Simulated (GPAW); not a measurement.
# TiSe2 (P-3m1) in GPAW: a series of runs, part 2 of 2

GPAW 26.7.0. The steps go on from the part before.

## Step 4: Electron localisation function, AM05

The COD entry that gives the cell may itself be a prediction, so a difference from it is no test against experiment.

File run.py:

```python
from ase.dft.bandgap import bandgap
from ase.io import read, write
from ase.units import Bohr, GPa
from gpaw import GPAW, PW, setup_paths
from gpaw.elf import elf_from_dft_calculation

setup_paths.insert(0, '.')

atoms = read('TiSe2.xyz')

calc = GPAW(mode=PW(510),
            xc='AM05',
            kpts={'size': (5, 5, 3), 'gamma': True},
            occupations={'name': 'fermi-dirac', 'width': 0.01},
            nbands=24,
            convergence={'density': 1e-05, 'energy': 1e-05},
            maxiter=150,
            txt='gpaw.txt')
atoms.calc = calc
energy = atoms.get_potential_energy()
forces = atoms.get_forces()
stress = atoms.get_stress()
calc.write('gs.gpw')
write('result.traj', atoms)
print(f'Energy: {energy:.6f} eV')
print('Forces (eV/A):')
print(forces.round(4))
print('Stress (GPa):', (stress / GPa).round(3))
print('Fermi level:', round(calc.get_fermi_level(), 4), 'eV')
print(f'Gap: {bandgap(calc)[0]:.4f} eV, direct: {bandgap(calc, direct=True)[0]:.4f} eV')

# fields on the real-space grid
write('density.cube', atoms, data=calc.get_pseudo_density() * Bohr**3)
write('potential.cube', atoms, data=calc.get_electrostatic_potential())
write('elf.cube', atoms, data=elf_from_dft_calculation(calc).data)
```

File TiSe2.xyz:

```xyz
3
Lattice="3.5360000000 0.0000000000 0.0000000000 -1.7680000000 3.0622658278 0.0000000000 0.0000000000 0.0000000000 6.0040000000" Properties=species:S:1:pos:R:3 pbc="T T T"
Se     1.7680000002      1.0207552758      4.4717792000
Se    -0.0000000002      2.0415105520      1.5322208000
Ti     0.0000000000      0.0000000000      0.0000000000
```

Potentials or basis: PAW data sets generated in the run's folder for this functional, pw.

Launch:

```bash
$ gpaw-setup -f AM05 Se Ti
$ OMP_NUM_THREADS=1 python run.py
```

gpaw.txt:

```text
__  _  _
 | _ |_)|_||  |
 |__||  | ||/\| - 26.7.0

Input parameters:
  mode=PW(ecut=510.0),
  convergence={'density': 1e-05, 'energy': 1e-05},
  kpts=MonkhorstPack(size=(5, 5, 3), gamma=True),
  maxiter=150,
  nbands=24,
  occupations=Occupations(name='fermi-dirac', width=0.01),
  xc=XC(name='AM05')

Diagonalizing LCAO Hamiltonian
Converting LCAO to pw mode

            Se

         Se

       Ti

Atoms  # Å, Bohr magnetons
|   | symbol |         x |        y |        z |    initial magnetic moments |
|---|--------|-----------|----------|----------|-----------------------------|
| 0 |     Se |  1.768000 | 1.020755 | 4.471779 | ( 0.0000,  0.0000,  0.0000) |
| 1 |     Se | -0.000000 | 2.041511 | 1.532221 | ( 0.0000,  0.0000,  0.0000) |
| 2 |     Ti |  0.000000 | 0.000000 | 0.000000 | ( 0.0000,  0.0000,  0.0000) |

Unit cell  # Å
| periodic |         x |        y |        z |  lengths |     angles |
|----------|-----------|----------|----------|----------|------------|
|      yes |  3.536000 | 0.000000 | 0.000000 | 3.536000 |  90.000000 |
|      yes | -1.768000 | 3.062266 | 0.000000 | 3.536000 |  90.000000 |
|      yes |  0.000000 | 0.000000 | 6.004000 | 6.004000 | 120.000000 |

Number of symmetries: 12
Symmetry operations  # r_c * U_cc + t_c -> r_c
|    | kind |            matrix            |
|----|------|------------------------------|
|  0 |  σ   |  1, 1, 0,  0,-1, 0,  0, 0, 1 |
|  1 |  S6  |  1, 1, 0, -1, 0, 0,  0, 0,-1 |
|  2 |  E   |  1, 0, 0,  0, 1, 0,  0, 0, 1 |
|  3 |  C2  |  1, 0, 0, -1,-1, 0,  0, 0,-1 |
|  4 |  C2  |  0, 1, 0,  1, 0, 0,  0, 0,-1 |
|  5 |  C3  |  0, 1, 0, -1,-1, 0,  0, 0, 1 |
|  6 |  S6  |  0,-1, 0,  1, 1, 0,  0, 0,-1 |
|  7 |  σ   |  0,-1, 0, -1, 0, 0,  0, 0, 1 |
[... 133 lines left out ...]
- Maximum integral of absolute [eigenst]ate change: 4e-08 eV^2 / valence electron
maximum number of iterations: 150

SCF iterations
|iter     | |      energy | eigst |  dens |
|---------|-|-------------|-------|-------|
|iter:   1| |  -17.812926 | -0.13 |       |
|iter:   2| |  -17.693502 | -2.48 | -1.15 |
|iter:   3| |  -17.495063 | -2.37 | -1.23 |
|iter:   4| |  -17.434699 | -2.42 | -1.42 |
|iter:   5| |  -17.436011 | -3.57 | -1.80 |
|iter:   6| |  -17.436507 | -4.36 | -2.32 |
|iter:   7| |  -17.436517 | -5.46 | -3.15 |
|iter:   8| |  -17.436519c| -6.73 | -3.87 |
|iter:   9| |  -17.436519c| -7.73c| -4.37 |
|iter:  10| |  -17.436519c| -8.20c| -5.27c|

Converged in 10 steps
Energy contributions relative to reference atoms: (reference = -155221.525591)

Energy contributions:
  Kinetic:          21.487065
  Coulomb:         -22.905148
  Zero:             -0.052545
  External:          0.000000
  Xc:              -15.965514
  Entropy:          -0.000755
  Spinorbit:         0.000000
  ----------------------------
  Free energy:     -17.436896
  Extrapolated:    -17.436519

dipole moment: (-5.654785, -9.794375, -19.203240)  # |e|*Ang

Fermi level: 6.336
Eigenvalues  # (at kpt = [0.000, 0.000, 0.000])
| band index |      eig [eV] | occ [0-2] |
|------------|---------------|-----------|
|          0 |       -50.959 |     2.000 |
|          1 |       -27.379 |     2.000 |
|          2 |       -27.356 |     2.000 |
|          3 |       -27.356 |     2.000 |
|          4 |        -7.693 |     2.000 |
|          5 |        -6.259 |     2.000 |
[... 9 lines left out ...]
|         15 |         9.611 |     0.000 |
|         16 |         9.611 |     0.000 |
|        ... |               |           |
|         23 |        18.587 |     0.000 |

No gap
No difference between direct/indirect transitions

Forces  # eV/Ang
|        x |       y |        z |
|----------|---------|----------|
| -0.00000 | 0.00000 |  0.07942 |  # Se   0
|  0.00000 | 0.00000 | -0.07942 |  # Se   1
| -0.00000 | 0.00000 |  0.00000 |  # Ti   2

Stress tensor  # eV/Ang^3
|        x |         y |         z |
|----------|-----------|-----------|
| 0.018850 | -0.000000 |  0.000000 |
| 0.000000 |  0.018850 | -0.000000 |
| 0.000000 | -0.000000 |  0.001643 |

# Writing to gs.gpw (mode='')
```

stdout:

```text
Energy: -17.436519 eV
Forces (eV/A):
[[-0.      0.      0.0794]
 [ 0.      0.     -0.0794]
 [-0.      0.      0.    ]]
Stress (GPa): [ 3.02   3.02   0.263 -0.     0.    -0.   ]
Fermi level: 6.3357 eV
Gap: 0.0000 eV, direct: 0.0000 eV
```

Results:

```yaml
Free_energy: -17.4369 eV
Pressure: -2.1 GPa
Largest_force: 0.079 eV/Å
Band_gap_on_the_k_mesh: none (metal or under the smearing width)
```

Forces on the atoms (eV/Å):
```
Se   0.000  0.000  0.079
Se   0.000  0.000 -0.079
Ti   0.000  0.000  0.000
```

Levels at points of the mesh, in eV from the Fermi level:
| k point | band 8 | band 9 | band 10 | band 11 | band 12 | band 13 | band 14 | band 15 | band 16 | band 17 |
| --- | --- | --- | --- | --- | --- | --- | --- | --- | --- | --- |
| (0.00, 0.00, 0.00) | -2.37 | -2.37 | 0.12 | 0.39 | 0.39 | 0.39 | 0.39 | 0.57 | 3.27 | 3.27 |

Caveat: the k mesh is coarse (spacing up to 0.41 Å⁻¹), so the values aren't converged; the cutoff is short for stress and forces, so pressures can be off by a GPa or more; this functional lacks dispersion, which binds the layers, so the pressure and a relaxed spacing across them are unreliable.

## Step 5: Summary

| task | level | potentials or basis | k mesh | cutoff (eV) | smearing | mesh quality | gap on the mesh (eV) | pressure (GPa) | largest force (eV/Å) |
| --- | --- | --- | --- | --- | --- | --- | --- | --- | --- |
| single point | PBE | GPAW PAW data sets (gpaw-data 1.2.1), pw | 9 × 9 × 5 | 600 | gaussian 0.02 eV | not flagged | none | 1.4 | 0.10 |
| single point | PBE | GPAW PAW data sets (gpaw-data 1.2.1), pw | 9 × 9 × 5 | 600 | gaussian 0.028 eV | not flagged | none | 1.4 | 0.10 |
| electron localisation function | AM05 | PAW data sets generated in the run's folder for this functional, pw | 5 × 5 × 3 | 510 | fermi-dirac 0.01 eV | coarse | none | -2.1 | 0.08 |

Alike in all rows: no spin polarisation; cell as given.

Caveats: some runs use coarse meshes; this functional lacks dispersion, which binds the layers, so the pressure and a relaxed spacing across them are unreliable; the cutoff is short for stress and forces, so pressures can be off by a GPa or more (some runs).

Total energies depend on the potentials used, so only differences within one code and one set of settings carry meaning.
